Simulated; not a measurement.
Crystal: MnAu.

```
Au Mn
1.0
     3.20776    0.00000    0.00000
     0.00000    3.20776    0.00000
     0.00000    0.00000    3.20776
Au Mn
1 1
Direct
  0.00000 0.00000 0.00000
  0.50000 0.50000 0.50000
```

The cell comes from a database or a generator and needn't be the stable form of this composition.

| Quantity | Value |
| --- | --- |
| Program | unnamed code |
| Task | relaxation of cell and atoms |
| Functional | HSE03 |
| Potentials or basis | built-in PAW |
| Cutoff | 420 eV (not typed: the program's choice for these potentials) |
| k mesh | 4 × 4 × 4 |
| Occupations | fermi-dirac, width 0.05 eV |
| Spin | collinear spin, ferromagnetic start |
| Starting moments | [0.0, 4.0] μB |

At the start: volume 16.50 Å³/atom.

Task: Where does the relaxation end?

Result: It ends after 5 steps and the volume is 17.03 Å³/atom (+3.2 %); space group Pm-3m (No. 221, to 0.05 Å); moment 4.53 μB per cell.

The path:
```tsv
step	energy change (eV)	largest force (eV/Å)	volume (Å³)
1	0.0000	0.0000	33.01
2	-0.0008	0.0000	35.04
3	-0.0115	0.0000	34.13
4	-0.0116	0.0000	34.06
5	-0.0130	0.0000	34.06
```

Final structure:
```
Au Mn
1.0
     3.24167    0.00000    0.00000
     0.00000    3.24167    0.00000
     0.00000    0.00000    3.24167
Au Mn
1 1
Direct
  0.00000 0.00000 0.00000
  0.50000 0.50000 0.50000
```

Caveat: the k mesh is coarse (spacing up to 0.49 Å⁻¹), so the values aren't converged, least of all with exact exchange; the magnetic or orbital state may not be the lowest; the plane-wave basis is chosen anew once the cell has moved, so the energies of steps on either side of that aren't comparable; the PAW data sets come from PBE, with cores solved anew for the run's functional, which leaves a small shift of forces and pressure.

Cost: the HSE03 cell relaxation behind this (2 atoms in its input) took 76 s of wall time on one NVIDIA H100 GPU, with 2 threads of AMD EPYC 7R13 (Zen 3). The host was shared with other jobs. The program was a development build.
